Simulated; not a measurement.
Input, command and steps of a relaxation.

```yaml
crystal:
  lattice:
    - [0.0, 0.0, -5.6555137123]
    - [-2.8984787826, -5.020312516, 0.0]
    - [-2.8984787825, 5.0203125161, 0.0]
  atoms:
    - { symbol: W, position: [0.5, 0.5, 0.5] }
    - { symbol: W, position: [1.0, 0.5, 0.5] }
    - { symbol: W, position: [0.5, 0.5, 0.0] }
    - { symbol: W, position: [1.0, 0.5, 0.0] }
    - { symbol: W, position: [0.5, 1.0, 0.5] }
    - { symbol: W, position: [1.0, 1.0, 0.5] }
    - { symbol: W, position: [0.5, 1.0, 0.0] }
    - { symbol: W, position: [1.0, 1.0, 0.0] }
    - { symbol: C, position: [0.25, 0.1666666667, 0.8333333333] }
    - { symbol: C, position: [0.75, 0.1666666667, 0.8333333333] }
    - { symbol: C, position: [0.25, 0.1666666667, 0.3333333333] }
    - { symbol: C, position: [0.75, 0.1666666667, 0.3333333333] }
    - { symbol: C, position: [0.25, 0.6666666667, 0.8333333333] }
    - { symbol: C, position: [0.75, 0.6666666667, 0.8333333333] }
    - { symbol: C, position: [0.25, 0.6666666667, 0.3333333333] }
    - { symbol: C, position: [0.75, 0.6666666667, 0.3333333333] }
    - { symbol: B, position: [0.8795362679, 0.8556318785, 0.1889355271] }
basis:
  ecutwfc: 420
  xc_grid: 2
kpoints:
  mp_grid: { grid: [4, 5, 5], shift: [0.5, 0.0, 0.0] }
hamiltonian:
  xc: pbesol
scf:
  occupations: { method: gaussian, width: 0.1 }
output:
  forces: true
  stress: false
  eigenvalues: true
relax:
  adjacent_minimum: "off"
  f_tol: 0.02
  max_steps: 60
```

```bash
dft run input.yaml --threads 4 --pin off --max-ram 10240MiB --backend cpu --events-out ev --progress --plain --runs-dir out
```

These are results of DFT PBEsol, scalar-relativistic, plane waves, PAW, not measurements.

The cell holds a point defect: B interstitial, neutral.

Of 7 frames 6 are shown, positions in Å and forces in eV/Å; the SCF threshold varies from step to step.

```xyz
17
Lattice="0.0000 0.0000 -5.6555 -2.8985 -5.0203 0.0000 -2.8985 5.0203 0.0000" Properties=species:S:1:pos:R:3:forces:R:3 pbc="T T T" step=1 free_energy_over_end_meV_per_atom=336.31
W    -2.8985    0.0000   -2.8278   -0.0237    0.0037    0.9059
W    -2.8985    0.0000   -5.6555   -0.1433   -0.0243   -0.2037
W    -1.4492   -2.5102   -2.8278    0.4580    0.2334    0.5955
W    -1.4492   -2.5102   -5.6555    4.8678    2.5168   -2.1226
W    -4.3477   -2.5102   -2.8278   -0.5022    0.3478    0.9484
W    -4.3477   -2.5102   -5.6555  -10.6138    6.8924   -5.4009
W    -2.8985   -5.0203   -2.8278    0.0731   -0.5653    0.7863
W    -2.8985   -5.0203   -5.6555    0.8265   -8.2742   -3.2947
C    -2.8985    3.3469   -1.4139   -0.4096   -0.0177   -1.6527
C    -2.8985    3.3469   -4.2416   -0.0720    0.0038    0.0481
C    -1.4492    0.8367   -1.4139   -0.3287   -0.2372   -0.8920
C    -1.4492    0.8367   -4.2416   -0.2154   -0.2230   -0.0558
C    -4.3477    0.8367   -1.4139    0.2617   -0.1189   -0.6183
C    -4.3477    0.8367   -4.2416    0.4298   -0.1737    0.2154
C    -2.8985   -1.6734   -1.4139    0.0649    0.3340   -0.7521
C    -2.8985   -1.6734   -4.2416    0.1448    0.2770    0.0968
B    -3.0277   -3.3470   -4.9742    5.1822   -0.9747   11.3959
17
Lattice="0.0000 0.0000 -5.6555 -2.8985 -5.0203 0.0000 -2.8985 5.0203 0.0000" Properties=species:S:1:pos:R:3:forces:R:3 pbc="T T T" step=2 free_energy_over_end_meV_per_atom=153.12
W    -2.8929   -0.0007   -2.7925    0.0417    0.0104   -0.6760
W    -2.8979   -0.0021   -5.6769    0.1044    0.0489    0.5728
W    -1.4567   -2.5174   -2.8294    0.1212    0.1209   -0.1013
W    -1.3661   -2.4725   -5.6756   -0.2613   -0.1379   -0.9917
W    -4.3572   -2.5025   -2.8101   -0.0052   -0.0560   -0.2969
W    -4.4447   -2.4388   -5.6820   -1.8533    1.1512   -2.0075
W    -2.8944   -5.0211   -2.8183   -0.0935   -0.0515   -0.2624
W    -2.8769   -5.1238   -5.6805    0.0311   -0.6594   -1.2544
C    -2.9325    3.3463   -1.5308    0.0685   -0.0059    0.8047
C    -2.9087    3.3485   -4.2055    0.1145   -0.0094   -0.5666
C    -1.4481    0.8355   -1.4264   -0.1456   -0.0231   -0.1266
C    -1.4692    0.8222   -4.2409    0.4175    0.3128   -0.6950
C    -4.3389    0.8354   -1.4279    0.0523   -0.1179   -0.0538
C    -4.3143    0.8176   -4.2363   -0.3601    0.1681   -0.4872
C    -2.8934   -1.6706   -1.4283   -0.1323    0.1252   -0.0968
C    -2.8956   -1.6447   -4.2381   -0.1066   -0.5885   -0.6289
B    -3.0156   -3.3459   -4.8297    2.0069   -0.2879    6.8681
17
Lattice="0.0000 0.0000 -5.6555 -2.8985 -5.0203 0.0000 -2.8985 5.0203 0.0000" Properties=species:S:1:pos:R:3:forces:R:3 pbc="T T T" step=3 free_energy_over_end_meV_per_atom=75.79
W    -2.8916   -0.0009   -2.8100    0.0035    0.0077   -0.5360
W    -2.8957   -0.0011   -5.6750    0.0679    0.0245   -0.0085
W    -1.4490   -2.5116   -2.8348   -0.0524   -0.0124   -0.2836
W    -1.3722   -2.4776   -5.6961   -0.8184   -0.2724   -0.7358
W    -4.3675   -2.4981   -2.8162    0.0388   -0.0478   -0.4525
W    -4.4537   -2.4311   -5.7027    0.3737   -0.4823   -1.1386
W    -2.8967   -5.0311   -2.8253   -0.0374    0.0639   -0.3753
W    -2.8735   -5.1252   -5.6992   -0.4029    0.7606   -0.8784
C    -2.9388    3.3465   -1.5393    0.2615    0.0102    1.2884
C    -2.9105    3.3481   -4.2303    0.0614   -0.0098   -0.4091
C    -1.4563    0.8329   -1.4421   -0.0010    0.0674    0.2133
C    -1.4712    0.8222   -4.2479    0.3799    0.3198   -0.6786
C    -4.3321    0.8282   -1.4436   -0.0925   -0.0139    0.1852
C    -4.3098    0.8144   -4.2413   -0.6702    0.3248   -0.6532
C    -2.8981   -1.6611   -1.4443   -0.1188   -0.0518    0.2052
C    -2.8974   -1.6432   -4.2456   -0.1452   -0.6968   -0.6772
B    -2.9891   -3.3456   -4.6355    1.1520    0.0082    4.9348
17
Lattice="0.0000 0.0000 -5.6555 -2.8985 -5.0203 0.0000 -2.8985 5.0203 0.0000" Properties=species:S:1:pos:R:3:forces:R:3 pbc="T T T" step=4 free_energy_over_end_meV_per_atom=16.70
W    -2.9021    0.0003   -2.8359   -0.0063    0.0076   -0.3346
W    -2.9023   -0.0003   -5.6922    0.0368    0.0204    0.0347
W    -1.4341   -2.4992   -2.8375   -0.0749   -0.0185   -0.2889
W    -1.3921   -2.4797   -5.7176   -0.4656   -0.1316   -0.2474
W    -4.3798   -2.4938   -2.8266    0.0150   -0.0276   -0.4139
W    -4.4164   -2.4660   -5.7167    0.1796   -0.2664   -0.4816
W    -2.9025   -5.0479   -2.8322   -0.0335    0.0504   -0.3460
W    -2.8924   -5.0944   -5.7184   -0.2615    0.4041   -0.3282
C    -2.9214    3.3456   -1.5033    0.2215    0.0166    0.8127
C    -2.9060    3.3471   -4.2622    0.0400   -0.0075   -0.1919
C    -1.4627    0.8309   -1.4497    0.0185    0.0341    0.1421
C    -1.4719    0.8248   -4.2636    0.2300    0.1836   -0.3807
C    -4.3400    0.8302   -1.4509   -0.0447   -0.0014    0.0986
C    -4.3382    0.8284   -4.2654   -0.2905    0.1381   -0.3569
C    -2.9018   -1.6611   -1.4514   -0.0465   -0.0348    0.1418
C    -2.9021   -1.6518   -4.2633   -0.0666   -0.3766   -0.3862
B    -2.9373   -3.3473   -4.4424    0.5487    0.0094    2.5264
17
Lattice="0.0000 0.0000 -5.6555 -2.8985 -5.0203 0.0000 -2.8985 5.0203 0.0000" Properties=species:S:1:pos:R:3:forces:R:3 pbc="T T T" step=5 free_energy_over_end_meV_per_atom=0.03
W    -2.9051    0.0000   -2.8641   -0.0318    0.0019    0.0803
W    -2.9055    0.0002   -5.7071   -0.0357   -0.0074   -0.0341
W    -1.4185   -2.4879   -2.8413    0.0144   -0.0041    0.0174
W    -1.4195   -2.4868   -5.7275    0.0329   -0.0331   -0.0304
W    -4.3931   -2.4879   -2.8415   -0.0197    0.0058    0.0256
W    -4.3947   -2.4890   -5.7282    0.0166    0.0382   -0.0164
W    -2.9056   -5.0641   -2.8413    0.0029   -0.0236    0.0190
W    -2.9090   -5.0647   -5.7276    0.0870   -0.0092   -0.0301
C    -2.9060    3.3469   -1.4560   -0.0079    0.0014   -0.0223
C    -2.9045    3.3468   -4.2841   -0.0376    0.0032   -0.0061
C    -1.4678    0.8305   -1.4577    0.0067    0.0057    0.0060
C    -1.4627    0.8336   -4.2841   -0.0244   -0.0177   -0.0124
C    -4.3445    0.8303   -1.4566   -0.0123    0.0107   -0.0023
C    -4.3481    0.8321   -4.2850   -0.0105    0.0139   -0.0022
C    -2.9063   -1.6608   -1.4573    0.0019   -0.0098    0.0038
C    -2.9067   -1.6665   -4.2844    0.0109    0.0223   -0.0127
B    -2.9059   -3.3471   -4.2855    0.0065    0.0019    0.0181
17
Lattice="0.0000 0.0000 -5.6555 -2.8985 -5.0203 0.0000 -2.8985 5.0203 0.0000" Properties=species:S:1:pos:R:3:forces:R:3 pbc="T T T" step=7 free_energy_over_end_meV_per_atom=0.00
W    -2.9061    0.0000   -2.8619   -0.0005    0.0003    0.0010
W    -2.9061    0.0000   -5.7076    0.0004    0.0013   -0.0001
W    -1.4184   -2.4879   -2.8412    0.0010    0.0003   -0.0008
W    -1.4184   -2.4880   -5.7283    0.0002    0.0000    0.0013
W    -4.3938   -2.4880   -2.8412   -0.0016    0.0009   -0.0010
W    -4.3938   -2.4879   -5.7283   -0.0003   -0.0005    0.0014
W    -2.9061   -5.0647   -2.8412    0.0010   -0.0015   -0.0005
W    -2.9061   -5.0647   -5.7283   -0.0001   -0.0004    0.0011
C    -2.9060    3.3468   -1.4569   -0.0013    0.0009   -0.0005
C    -2.9061    3.3469   -4.2847    0.0009   -0.0004   -0.0011
C    -1.4670    0.8308   -1.4570   -0.0010   -0.0008    0.0000
C    -1.4637    0.8327   -4.2847    0.0005    0.0008    0.0000
C    -4.3451    0.8308   -1.4570    0.0014   -0.0012    0.0003
C    -4.3484    0.8327   -4.2847   -0.0008    0.0007   -0.0004
C    -2.9061   -1.6617   -1.4570   -0.0003    0.0018    0.0003
C    -2.9061   -1.6654   -4.2848   -0.0001   -0.0026    0.0003
B    -2.9061   -3.3469   -4.2847    0.0006    0.0004   -0.0013
```

Time: 2.4 min on 4 threads of Intel(R) Xeon(R) Platinum 8375C CPU @ 2.90GHz (Ice Lake), with other jobs on the host, peak memory 0.99 GiB.

Spin–orbit coupling is left out, which can shift energies with elements as heavy as these.